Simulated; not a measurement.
FeO (Wuestite): the effect of functional

FeO (Wuestite):

```
Fe O
1.0
     1.51882    0.87689    2.51958
    -1.51882    0.87689    2.51958
     0.00000   -1.75378    2.51958
Fe O
1 1
Direct
  0.00000 0.00000 0.00000
  0.50000 0.50000 0.50000
```

Alike in all runs:

```yaml
Program: an electronic-structure code
Task: band structure
Potentials_or_basis: all-electron LAPW, scalar-relativistic
Cutoff: 348 eV (chosen from the basis error)
Basis_error_allowed: 0.001 eV/atom
k_mesh: 11 × 11 × 11
Occupations: fermi-dirac, width 0.05 eV
Spin: collinear spin, ferromagnetic start
Starting_moments: "[3.0, 0.0] μB"
```

| functional | pressure (GPa) |
| --- | --- |
| PBEsol | ? |
| LDA | -16.4 |
| r2SCAN | -5.3 |

**Question.** What does the run with functional PBEsol give?

**Answer.** Pressure -9.5 GPa.

Caveats: a cell with one magnetic atom can't hold antiferromagnetic order, which such compounds often take.

Runs at the PBE level aren't shown here.

Time and hardware: 3 timed runs behind this (inputs of 2 atoms) needed 16 s to 3.9 min of wall time each, on 2 threads of Intel Xeon 6975P-C (Granite Rapids). The hosts were shared, and the program was a development build.
